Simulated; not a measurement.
**Two-dimensional strain map in BaSrO2**

Computed with DFT LDA, scalar-relativistic, plane waves, PAW. Settings: plane waves to 420 eV, k-mesh 8×8×6 (Γ-centred), Gaussian smearing 0.05 eV. Spin–orbit coupling is left out, which matters for the heavy elements here. No spin polarisation. Energies are free energies at this smearing, counted from the undisturbed cell; pressure is positive in compression.

The undisturbed cell (as given, not relaxed at this level; it stands at -6.9 GPa, and it needn't be the usual structure):

```
CELL_PARAMETERS angstrom
3.84186 0.00000 0.00000
0.00000 3.84186 0.00000
0.00000 0.00000 5.42780
ATOMIC_POSITIONS crystal
Ba 0.50000 0.50000 0.50000
Sr 0.00000 0.00000 0.00000
O 0.50000 0.50000 0.00000
O 0.00000 0.00000 0.50000
```

The cell is strained by p along both x and y and by q along z, fractional coordinates fixed. Points are written (p, q).

Energy above the undisturbed cell in meV/atom (a dash: not computed):

| p \ q | -0.050 | -0.025 | 0.000 | 0.025 | 0.050 |
| --- | --- | --- | --- | --- | --- |
| -0.050 | -18.6 | -29.7 | -27.7 | -16.4 | 1.5 |
| 0.000 | -22.1 | – | 0.0 | – | 55.9 |
| 0.050 | 72.0 | – | 123.2 | – | 204.5 |

Pressure in GPa:

```
 p \ q  -0.050  -0.025  0.000  0.025  0.050
-0.050     6.7     3.9    1.6   -0.2   -1.5
 0.000    -2.9       –   -6.9      –   -9.2
 0.050    -7.9       –  -11.2      –  -12.9
```

Gap on the k-mesh in eV:

```
 p \ q  -0.050  -0.025  0.000  0.025  0.050
-0.050    1.58    1.60   1.61   1.63   1.65
 0.000    1.92       –   2.20      –   2.19
 0.050    1.86       –   2.30      –   2.24
```

Timing: 11 of the runs behind this (LDA single point; inputs of 4 atoms) took 5.9 to 8.1 s of wall time each (median 7.1 s), on one thread (processor not recorded). Launch command: `dft run input.yaml --threads 1 --pin off --max-ram 1228MiB --backend cpu --events-out ev --progress --plain --runs-dir out`. The program was a development build.
